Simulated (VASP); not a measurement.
A run of VASP 6.6.1 is set up as follows.

The input INCAR:

```
PREC = Accurate ; ENCUT = 520
EDIFF = 1E-6 ; ISMEAR = 0
SIGMA = 0.2 ; LREAL = F
LASPH = T ; NELM = 100
ALGO = Fast ; ISIF = 2
LWAVE = F ; LCHARG = T
GGA = PS ; LELF = T
LVHAR = T ; NBANDS = 22
```

KPOINTS

```
regular mesh
0
Gamma
  6 6 6
```

POSCAR

```
IrO3
1.0
    3.7909230000      0.0000000000      0.0000000000
    0.0000000000      3.7909230000      0.0000000000
    0.0000000000      0.0000000000      3.7909230000
Ir O
1 3
Direct
    0.5000000000      0.5000000000      0.5000000000
    0.5000000000      0.5000000000      0.0000000000
    0.0000000000      0.5000000000      0.5000000000
    0.5000000000      0.0000000000      0.5000000000
```

Potentials or basis: VASP PAW PBE potentials, release 64 (Ir, O).

Command:

```bash
$ cat potpaw_PBE.64/Ir/POTCAR potpaw_PBE.64/O/POTCAR > POTCAR
$ mpirun -np 1 vasp_std > vasp.out
```

Problem. Predict the band gap on the k mesh.

Solution. None (metal or under the smearing width).

Problem. What does it give for the pressure?

Solution. -3.8 GPa.

Caveat: the PAW data sets were made with another functional, which shifts forces and pressure a little; an odd number of electrons without spin polarisation forces a metal; a magnetic or distorted state may lie lower. Spin-orbit coupling is left out, which matters for the levels of Ir.

The PBEsol single point behind this (4 atoms in its input) took 27 s on one MPI rank of Intel Xeon Platinum 8259CL (Skylake/Cascade Lake). The host was shared with other jobs.
